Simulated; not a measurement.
## AlAs under changes of volume

One of the cells (22.675 Å³/atom); the others are scaled copies at fixed shape and fractional positions:

```
As Al
1.0
     0.00000    2.83040    2.83040
     2.83040    0.00000    2.83040
     2.83040    2.83040    0.00000
As Al
1 1
Direct
  0.75000 0.75000 0.75000
  0.00000 0.00000 0.00000
```

* Program: an electronic-structure code
* Functional: PBE0
* Potentials or basis: built-in PAW
* Cutoff: 420 eV (not typed: the program's choice for these potentials)
* k mesh: 6 × 6 × 6
* Occupations: fermi-dirac, width 0.05 eV
* Spin: no spin polarisation

| volume (Å³/atom) | energy over the lowest point (meV/atom) | pressure (GPa) | gap on the mesh (eV) |
| --- | --- | --- | --- |
| 21.314 | 29.44 | 6.4 | 2.63 |
| 21.768 | 14.27 | 4.3 | 2.67 |
| 22.221 | 4.66 | 2.5 | 2.70 |
| 22.675 | ? | ? | ? |
| 23.128 | 0.00 | -0.7 | 2.76 |
| 23.582 | 4.01 | -2.1 | 2.79 |
| 24.035 | 11.72 | -3.3 | 2.82 |

What does the run at 22.675 Å³/atom give?

Energy over the lowest point 0.06 meV/atom; pressure 0.8 GPa; gap on the mesh 2.73 eV.

Worked out: A Birch-Murnaghan fit of order 3 (a polynomial in V^(-2/3)) to the other rows has its minimum at 22.91 Å³/atom with B0 = V·E''(V) = 77 GPa and B' = 4.1. It gives 0.06 meV/atom at 22.675 Å³/atom, against the run's 0.06, and -dE/dV = 0.8 GPa, against 0.8. A straight line through the other rows of the gap, of slope 1.55 eV per unit of ln V, gives 2.73 eV, against the run's 2.73.

Energies are extrapolated to zero smearing.

Caveats: the PAW data sets come from PBE, with cores solved anew for the run's functional, which leaves a small shift of forces and pressure; the thresholds are loose for stress.

A mesh can miss the band edges. Spin-orbit coupling on As is left out.

Cost: 7 timed runs behind this (PBE0 single point; inputs of 2 atoms) took 9.7 to 12 s of wall time each (median 11 s), on one NVIDIA H100 GPU, with 2 threads of AMD EPYC 7R13 (Zen 3). The hosts were shared, so the times are rough. The program was a development build.
